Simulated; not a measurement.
Stress against strain in ZrB$_{2}$

```xyz
3
Lattice="3.1650 0.0000 0.0000 -1.5825 2.7410 0.0000 0.0000 0.0000 3.5200" Properties=species:S:1:pos:R:3 pbc="T T T"
Zr    0.0000    0.0000    0.0000
B     0.0000    1.8273    1.7600
B     1.5825    0.9137    1.7600
```

Atom numbers follow the list: Zr1, B2, B3.

The cell is COD entry 1510856, as deposited and not checked against the literature; nothing was relaxed.

These are results of an electronic-structure code, DFT, PBE, all-electron LAPW, scalar-relativistic, not measurements.

Settings: a Γ-centred 12×12×9 k mesh, Fermi–Dirac smearing of 0.05 eV, basis error target 1 meV/atom, no spin polarisation.

The strain is applied along the Cartesian axes of the cell as listed (the other components stay zero). Fractional coordinates are held (clamped ions).

σ is the change of stress from the unstrained cell, whose pressure is 2.43 GPa (positive in compression); in σ tension is positive, so slopes are stress–strain coefficients at that pressure. In a metal the k mesh adds noise.

Only quantities that a quadratic follows smoothly over the whole series are listed; rougher ones are left out.

```tsv
εzz	σzz (GPa)	σxx (GPa)
-0.0300	-14.71	-4.27
-0.0100	-4.70	-1.29
0.0000	0.00	0.00
0.0100	4.46	1.19
0.0200	8.68	2.30
0.0300	12.65	3.34
```

Q: Fit the series and read off the stiffness at zero strain.

A: Least-squares fits y = p0 + p1 x + p2 x² to the rows give σzz (GPa): p1 = 456, p2 = -1100; σxx (GPa): p1 = 126, p2 = -520. So C33 = 456 GPa and C13 = 126 GPa, for these axes.

Q: One run, at εzz = -0.0200, is withheld. Predict its row.

A: The fits give -9.58, -2.74; the run gave -9.63, -2.70.

Time and hardware: 7 timed runs behind this (inputs of 3 atoms) needed 15 to 31 s of wall time each (median 30 s), on one thread of Arm Neoverse N1 or Intel Xeon Platinum 8488C (Sapphire Rapids), where recorded. Launch command of the longest: `dft run input.yaml --threads 1 --pin off --max-ram 6144MiB --backend cpu --events-out ev --progress --plain --runs-dir out`. Some hosts were shared, and the program was a development build.
